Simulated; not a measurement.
Wanted: the native input for a run.

| Item | Value |
| --- | --- |
| Task | single point |
| Functional | PBE |
| Potentials or basis | built-in PAW |
| Cutoff | 420 eV (not typed: the program's choice for these potentials) |
| k mesh | 8 × 8 × 8 |
| Occupations | fermi-dirac, width 0.05 eV |
| Spin | no spin polarisation |

AgI:

```
CELL_PARAMETERS angstrom
0.00000 3.08450 3.08450
3.08450 0.00000 3.08450
3.08450 3.08450 0.00000
ATOMIC_POSITIONS crystal
I 0.50000 0.50000 0.50000
Ag 0.00000 0.00000 0.00000
```

Measurements of this composition are mostly on another form, of space group No. 229.

The input as run:

input.yaml

```yaml
crystal:
  lattice:
    - [0.0, 3.0845, 3.0845]
    - [3.0845, 0.0, 3.0845]
    - [3.0845, 3.0845, 0.0]
  atoms:
    - { symbol: I, position: [0.5, 0.5, 0.5] }
    - { symbol: Ag, position: [0.0, 0.0, 0.0] }
hamiltonian:
  xc: pbe
  pseudopotentials: { kind: paw }
kpoints:
  mp_grid: { grid: [8, 8, 8] }
scf:
  occupations: { method: fermi_dirac, width: 0.05 }
output:
  forces: true
  stress: true
  eigenvalues: true
  write_density: true
  write_potential: true
  elf: true
  volumetric_format: npy
```

Potentials or basis: built-in PAW.

Launch:

```sh
$ dft run input.yaml --threads 1 --pin off --max-ram 2560MiB --backend cpu --events-out ev --progress --plain --runs-dir out
```

Results of the run:

```yaml
Pressure: -0.2 GPa
Band_gap_on_the_k_mesh: 0.74 eV, indirect (least direct gap 2.26 eV)
```

Caveat: spin-orbit coupling is left out, which moves the levels of the heavy elements.

Wall time 2.4 s on 1 thread of Arm Neoverse V2, on a shared host, peak memory 0.33 GiB.
